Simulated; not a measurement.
Debugging the orbital character of the bands of W, space group Im-3m (the Python package of the program (0.2.0)).

The script reads `w.xyz`:
```text
1
Lattice="-1.582345 1.582345 1.582345 1.582345 -1.582345 1.582345 1.582345 1.582345 -1.582345" Properties=species:S:1:pos:R:3 pbc="T T T"
W     0.00000000    0.00000000    0.00000000
```

Notebook, run cell by cell (the value of a cell's last expression is shown):

```python
from pathlib import Path

import dft as az
import pandas as pd
```

```python
FUNCTIONAL = 'pbesol'
CUTOFF_EV = 550
MESH = (9, 9, 9)
SMEARING = 'cold'
SIGMA = 1.0
MAX_SCF = 70
```

```python
cell = az.Crystal.from_extxyz('w.xyz')

cell.resolved().tree()['lattice']
```

    ((-1.582345, 1.582345, 1.582345), (1.582345, -1.582345, 1.582345), (1.582345, 1.582345, -1.582345))

```python
points = {'G': (0.0, 0.0, 0.0), 'H': (0.5, -0.5, 0.5), 'N': (0.0, 0.0, 0.5), 'P': (0.25, 0.25, 0.25)}
base = cell.calculation()
base = base.functional(FUNCTIONAL)
base = base.basis(CUTOFF_EV)
base = base.kpoints(mesh=MESH)
base = base.occupations(SMEARING, width=SIGMA)
base = base.scf(max_iterations=MAX_SCF)
base = base.band_structure(list(points.values()), intervals=1)
base = base.fat_bands()
result = base.run(threads=1, backend='cpu')
report = result.report
```

    

```python
report['published_state_doubts']
```

    []

```python
report['n_electrons']
```

    14.0

```python
report['mixing_algorithm'], report['preconditioner'], report['eigensolver']
```

    ('MSR1', 'none', 'band_cg')

```python
file = Path(result.write_results('results')) / 'fatbands.tsv'
names = file.read_text().splitlines()[0].lstrip('# ').split('\t')
table = pd.read_csv(file, sep='\t', comment='#', names=names)
near = table[table.e_minus_ef.abs() < 4]
for ik, label in enumerate(points):
    print(label)
    for _, row in near[near.ik == ik].iterrows():
        main = row[names[4:]].astype(float).nlargest(2)
        print(f'   band {int(row.band):3d} {row.e_minus_ef:7.3f} eV  ' + ', '.join(f'{k} {v:.2f}' for k, v in main.items()))
```

    G
       band   5  -0.957 eV  w0_l2_5D 1.00, w0_l0_5S 0.00
       band   6  -0.957 eV  w0_l2_5D 1.00, w0_l0_5S 0.00
       band   7  -0.957 eV  w0_l2_5D 1.00, w0_l0_5S 0.00
       band   8   2.511 eV  w0_l2_5D 1.00, w0_l0_5S 0.00
       band   9   2.511 eV  w0_l2_5D 1.00, w0_l0_5S 0.00
    H
    N
       band   5  -3.293 eV  w0_l2_5D 1.00, w0_l0_5S 0.00
       band   6   0.996 eV  w0_l1_5P 0.00, w0_l0_5S 0.00
       band   7   2.412 eV  w0_l2_5D 0.97, w0_l0_6S 0.03
       band   8   3.394 eV  w0_l2_5D 1.00, w0_l0_5S 0.00
    P
       band   4  -2.673 eV  w0_l2_5D 0.95, w0_l1_5P 0.03
       band   5  -2.673 eV  w0_l2_5D 0.95, w0_l1_5P 0.03
       band   6  -2.673 eV  w0_l2_5D 0.95, w0_l1_5P 0.03
       band   7   3.562 eV  w0_l2_5D 1.00, w0_l0_5S 0.00
       band   8   3.562 eV  w0_l2_5D 1.00, w0_l0_5S 0.00

No error stopped it. What is wrong with the input all the same?

The fault: the smearing width is far too large. The correction:

```diff
--- before
+++ after
@@
 MESH = (9, 9, 9)
-SMEARING = 'cold'
-SIGMA = 1.0
+SMEARING = 'fermi_dirac'
 MAX_SCF = 70
@@
 base = base.kpoints(mesh=MESH)
-base = base.occupations(SMEARING, width=SIGMA)
+base = base.occupations(SMEARING, width=100 * az.meV)
 base = base.scf(max_iterations=MAX_SCF)
```

The cells in order, each with its output:

(earlier cells as before)

In [2]:
```python
FUNCTIONAL = 'pbesol'
CUTOFF_EV = 550
MESH = (9, 9, 9)
SMEARING = 'fermi_dirac'
MAX_SCF = 70
```

In [3]:
```python
cell = az.Crystal.from_extxyz('w.xyz')

cell.resolved().tree()['lattice']
```
Out [3]:
```text
((-1.582345, 1.582345, 1.582345), (1.582345, -1.582345, 1.582345), (1.582345, 1.582345, -1.582345))
```

In [4]:
```python
points = {'G': (0.0, 0.0, 0.0), 'H': (0.5, -0.5, 0.5), 'N': (0.0, 0.0, 0.5), 'P': (0.25, 0.25, 0.25)}
base = cell.calculation()
base = base.functional(FUNCTIONAL)
base = base.basis(CUTOFF_EV)
base = base.kpoints(mesh=MESH)
base = base.occupations(SMEARING, width=100 * az.meV)
base = base.scf(max_iterations=MAX_SCF)
base = base.band_structure(list(points.values()), intervals=1)
base = base.fat_bands()
result = base.run(threads=1, backend='cpu')
report = result.report
```

In [5]:
```python
report['published_state_doubts']
```
Out [5]:
```text
[]
```

In [6]:
```python
report['n_electrons']
```
Out [6]:
```text
14.0
```

In [7]:
```python
report['mixing_algorithm'], report['preconditioner'], report['eigensolver']
```
Out [7]:
```text
('MSR1', 'none', 'band_cg')
```

In [8]:
```python
file = Path(result.write_results('results')) / 'fatbands.tsv'
names = file.read_text().splitlines()[0].lstrip('# ').split('\t')
table = pd.read_csv(file, sep='\t', comment='#', names=names)
near = table[table.e_minus_ef.abs() < 4]
for ik, label in enumerate(points):
    print(label)
    for _, row in near[near.ik == ik].iterrows():
        main = row[names[4:]].astype(float).nlargest(2)
        print(f'   band {int(row.band):3d} {row.e_minus_ef:7.3f} eV  ' + ', '.join(f'{k} {v:.2f}' for k, v in main.items()))
```
```text
G
   band   5  -1.262 eV  w0_l2_5D 1.00, w0_l0_5S 0.00
   band   6  -1.262 eV  w0_l2_5D 1.00, w0_l0_5S 0.00
   band   7  -1.262 eV  w0_l2_5D 1.00, w0_l0_5S 0.00
   band   8   2.208 eV  w0_l2_5D 1.00, w0_l0_5S 0.00
   band   9   2.208 eV  w0_l2_5D 1.00, w0_l0_5S 0.00
H
N
   band   5  -3.597 eV  w0_l2_5D 1.00, w0_l0_5S 0.00
   band   6   0.692 eV  w0_l1_5P 0.00, w0_l0_5S 0.00
   band   7   2.108 eV  w0_l2_5D 0.97, w0_l0_6S 0.03
   band   8   3.090 eV  w0_l2_5D 1.00, w0_l0_5S 0.00
P
   band   4  -2.978 eV  w0_l2_5D 0.95, w0_l1_5P 0.03
   band   5  -2.978 eV  w0_l2_5D 0.95, w0_l1_5P 0.03
   band   6  -2.978 eV  w0_l2_5D 0.95, w0_l1_5P 0.03
   band   7   3.259 eV  w0_l2_5D 1.00, w0_l0_5S 0.00
   band   8   3.259 eV  w0_l2_5D 1.00, w0_l0_5S 0.00
```

The run is spin-unpolarised. The mesh is modest for a metal, so energies can be off by several to tens of meV an atom and pressures by half a GPa or more; differences at equal mesh fare better. Levels are Kohn-Sham eigenvalues on this mesh, without spin-orbit coupling. Energies are less the Fermi level and bands count from 0. Only the largest channels are printed, equivalent atoms hold more, and in degenerate sets the split between sites is arbitrary; shells that the potentials lack have no channel. Wall time of the script: 1.5 s on 1 thread of Arm Neoverse V2 (shared host), peak memory 0.36 GiB.

(Lines on the test bed's own set-up are left out of the output.)
